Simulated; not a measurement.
## ScCuO2 under changes of volume

One of the cells (12.752 Å³/atom); the others are scaled copies at fixed shape and fractional positions:

```
Cu Sc O
1.0
     1.60775    0.92823    5.69633
    -1.60775    0.92823    5.69633
     0.00000   -1.85647    5.69633
Cu Sc O
1 1 2
Direct
  0.00000 0.00000 0.00000
  0.50000 0.50000 0.50000
  0.89480 0.89480 0.89480
  0.10520 0.10520 0.10520
```

| Quantity | Value |
| --- | --- |
| Program | unnamed code |
| Functional | PBE |
| Potentials or basis | built-in PAW |
| Cutoff | 420 eV (not typed: the program's choice for these potentials) |
| k mesh | 10 × 10 × 10 |
| Occupations | fermi-dirac, width 0.05 eV |
| Spin | no spin polarisation |

```csv
volume (Å³/atom),energy over the lowest point (meV/atom),pressure (GPa),largest force (eV/Å)
11.986,40.54,13.8,0.994
12.241,21.84,9.8,0.961
12.497,9.22,6.1,0.932
12.752,?,?,?
13.007,0.00,-0.1,0.883
13.262,2.31,-2.8,0.862
13.517,8.66,-5.2,0.844
```

What does the run at 12.752 Å³/atom give?

Energy over the lowest point 2.14 meV/atom; pressure 2.8 GPa; largest force 0.906 eV/Å.

Worked out: A Birch-Murnaghan fit of order 3 (a polynomial in V^(-2/3)) to the other rows has its minimum at 13.00 Å³/atom with B0 = V·E''(V) = 143 GPa and B' = 4.3 at fixed shape and positions, which overstates the stiffness. It gives 2.13 meV/atom at 12.752 Å³/atom, against the run's 2.14, and -dE/dV = 2.8 GPa, against 2.8.

Energies are extrapolated to zero smearing.

Run times: 7 timed runs behind this (PBE single point; inputs of 4 atoms) took 3.5 to 5.5 s of wall time each (median 3.9 s), on 2 threads of Intel Xeon Platinum 8375C (Ice Lake). Launch command: `dft run input.yaml --threads 2 --pin off --max-ram 5120MiB --backend cpu --events-out ev --progress --plain --runs-dir out`. The hosts were shared, so the times are rough. The program was a development build.
